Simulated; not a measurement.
I: the effect of functional

I:

```
I
1.0
     3.58591   -2.36265    0.00000
     3.58591    2.36265    0.00000
     0.00000    0.00000    9.66108
I
4
Direct
  0.64930 0.35070 0.38440
  0.14930 0.85070 0.11560
  0.35070 0.64930 0.61560
  0.85070 0.14930 0.88440
```

The cell isn't the ideal one: volume scaled by 0.96.

Alike in all runs:

```yaml
Program: an electronic-structure code
Task: single point
Potentials_or_basis: all-electron LAPW, scalar-relativistic
Basis_error_allowed: 0.002 eV/atom
k_mesh: 7 × 7 × 3
Occupations: fermi-dirac, width 0.05 eV
Spin: no spin polarisation
```

```tsv
functional	cutoff	gap on the mesh (eV)	pressure (GPa)	largest force (eV/Å)
LDA	263 eV (chosen from the basis error)	1.33	0.2	1.10
PBEsol	262 eV (chosen from the basis error)	1.38	1.2	1.14
r2SCAN	262 eV (chosen from the basis error)	?	?	?
```

What does the run with functional r2SCAN give?

gap on the mesh 1.70 eV; pressure 2.5 GPa; largest force 1.02 eV/Å.

Caveats: spin-orbit coupling is left out, which moves the levels of the heavy elements; an odd mesh through Γ misses points on the zone boundary, where band edges often lie; forces of over 1 eV/Å show positions far from the minimum, so gaps and moduli don't describe the material at rest.

Wall-clock times with 4 atoms in the input: LDA single point, 24 s on 2 threads of Arm Neoverse V2; r2SCAN single point, 28 s on 2 threads of Arm Neoverse V2; PBEsol single point, 35 s on 2 threads of Arm Neoverse V1. This isn't a like-for-like benchmark. The hosts were shared, and the program was a development build.
